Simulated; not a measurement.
Crystal: TePtSe.

```
Pt Te Se
1.0
     3.90767    0.00000    0.00000
    -1.95383    3.38414    0.00000
     0.00000    0.00000    5.34241
Pt Te Se
1 1 1
Cartesian
  0.0000 2.2561 5.3023
  0.0000 0.0000 1.3496
  1.9538 1.1280 4.0330
```

The cell comes from a database or a generator and needn't be the stable form of this composition.

Base run:

```yaml
Program: an electronic-structure code
Functional: r2SCAN
Potentials_or_basis: all-electron LAPW, scalar-relativistic
Cutoff: 273 eV
Density_cutoff: 1091 eV
Basis_error_allowed: 0.002 eV/atom
k_mesh: 8 × 8 × 5
Occupations: fermi-dirac, width 0.05 eV
Spin: no spin polarisation
```

Its results: pressure 0.1 GPa; largest force 0.016 eV/Å.

Task: After a change of settings the same cell gave: pressure -4.5 GPa; largest force 0.232 eV/Å. Which change was it?
A. functional from r2SCAN to LDA
B. functional from r2SCAN to PBEsol; basis error allowed from 0.002 eV/atom to 0.001 eV/atom
C. functional from r2SCAN to PBEsol; potentials or basis from all-electron LAPW, scalar-relativistic to all-electron PAW datasets made for the crystal
D. functional from r2SCAN to PBEsol; potentials or basis from all-electron LAPW, scalar-relativistic to all-electron LAPW, non-relativistic

Result: A.

Not every run made on this cell is shown here.

Cost: 7 timed runs behind this (inputs of 3 atoms) needed 17 to 44 s of wall time each (median 40 s), on 2 threads of Arm Neoverse V1 or Arm Neoverse V2. For example: LDA band structure, 36 s; PBEsol single point, 40 s; r2SCAN band structure, 42 s; PBEsol band structure (3 runs), 36 to 44 s each. This isn't a like-for-like benchmark. The hosts were shared, so the times are rough. The program was a development build.
